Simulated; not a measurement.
**Where the states of LiAlO2 lie**

```
CELL_PARAMETERS angstrom
1.40015 0.80838 4.73867
-1.40015 0.80838 4.73867
0.00000 -1.61675 4.73867
ATOMIC_POSITIONS crystal
Li 0.00000 0.00000 0.00000
Al 0.50000 0.50000 0.50000
O 0.23750 0.23750 0.23750
O 0.76250 0.76250 0.76250
```

The cell comes from COD entry 9009880, which wasn't checked; take it as a given geometry.

Method: DFT, PBE, all-electron LAPW, scalar-relativistic.

Settings: a Γ-centred 12×12×12 k mesh, Fermi–Dirac smearing of 0.03 eV, basis error target 0.5 meV/atom, no spin polarisation.

States per eV and cell, averaged over 0.4 eV, from -6.1 to 6.9 eV, with energies (bin centres) from the valence-band top; empty bins are left out. The partial columns, the largest 4 alone, are projections on Löwdin-orthogonalised atomic shells (those that the program's projection atoms carry: the occupied ones and, for some elements, an empty d or f shell; other empty shells have no column), summed over atoms of an element. Weights on diffuse s and p shells depend on that basis and aren't pure angular character.

```tsv
E (eV)	total	O 2p	Al 3p	Al 3s	O 2s
-6.0	0.00	0.00	0.00	0.00	0.00
-5.6	0.86	0.64	0.01	0.16	0.02
-5.2	1.60	1.19	0.08	0.25	0.05
-4.8	2.00	1.48	0.26	0.13	0.09
-4.4	2.99	2.24	0.36	0.12	0.16
-4.0	1.36	1.04	0.13	0.06	0.09
-3.6	0.94	0.75	0.10	0.03	0.03
-3.2	1.00	0.82	0.10	0.03	0.02
-2.8	1.56	1.31	0.15	0.03	0.02
-2.4	1.92	1.66	0.16	0.02	0.02
-2.0	2.40	2.13	0.17	0.02	0.03
-1.6	2.71	2.49	0.11	0.01	0.02
-1.2	3.34	3.17	0.06	0.01	0.02
-0.8	4.21	4.06	0.03	0.00	0.01
-0.4	2.60	2.52	0.03	0.00	0.01
0.0	0.51	0.50	0.00	0.00	0.00
6.8	0.04	0.00	0.00	0.01	0.02
```

Question: Which of the resolved shells contributes most in the top eV of the valence band?

Answer: O 2p, with 97 % of all states there; Al 3p follows with 1 %.

Time and hardware: the run behind this (4 atoms in its input) took 49 s on one thread (processor not recorded). The program was a development build.
